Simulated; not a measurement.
## A series in volume scale on CaAlSiH

Free energy against uniform scaling of the volume at fixed shape and fractions; periodic cell, basis, potentials, k mesh and filling as listed. The results are calculated, by an electronic-structure code.

The cell before it is scaled or strained (space group P3m1, No. 156):
```
CaAlSiH
1.0
      4.1570     0.0000     0.0000
     -2.0785     3.6001     0.0000
      0.0000     0.0000     4.7138
Ca Al Si H
1 1 1 1
Direct
  0.00000 0.00000 0.99992
  0.66667 0.33333 0.45711
  0.33333 0.66667 0.56589
  0.66667 0.33333 0.08378
```

Settings of every row: functional PBEsol; dispersion none; potentials PAW; wave cutoff 421.78 eV; density cutoff 1687.1 eV; k mesh 6x6x4; k shift 0x0x0; occupations fixed; smearing width 0 eV; spin none.

Limits: coarse k mesh, up to 40 meV an atom off; the cell comes from a prototype or a list of computed structures and needn't be the stable phase.

```csv
row,volume scale,V (Å³/atom),pressure (GPa),energy above lowest point (meV/atom)
1,0.9406,16.589,1.73,2
2,0.9703,17.112,?,?
3,1,17.636,-2.33,4.6
4,1.0297,18.16,-3.93,14.9
5,1.0594,18.684,-5.32,30.1
```

Question: what pressure should row 2 give?

Worked fit of pressure. Take u = (V_r/V)^(2/3) − 1 with V_r = 17.898 Å³ an atom, which is twice the finite (Eulerian) strain; such expansions in the strain, on which the Birch-Murnaghan equation of state is built, carry the rest volume and the bulk modulus. The shown rows have u = 0.05194, 0.00988, -0.00964, -0.02825. Least squares give pressure = −3.162 + 82.58 × u + 223.2 × u² GPa; a straight line predicts inner rows, each left out in turn, worse (root mean square 0.22 against 0.015 GPa). The rows lie off it by 0.00, -0.01, 0.01, 0.00. The pressure vanishes at u = 0.0350, or V = 17 Å³ an atom, and there the bulk modulus at fixed shape and fractions is B = −V dP/dV = (2/3)(1 + u) dP/du = 67.8 GPa. Letting shape and atoms relax would as a rule lower it, by much in layered, chain or molecular crystals. The withheld row has u = 0.03039, so the fit gives −3.162 + 82.58 × (0.03039) + 223.2 × (0.03039)² = -0.45 GPa.

The calculation gave -0.45 GPa. The fit meets it to the printed digit.

The other values of row 2: energy above lowest point 0 meV/atom.

Time and hardware: 5 timed runs behind this (inputs of 4 atoms) took 1.4 to 1.7 s of wall time each (median 1.5 s), on one thread of Arm Neoverse V2. The hosts were shared with other jobs. The program was a development build.
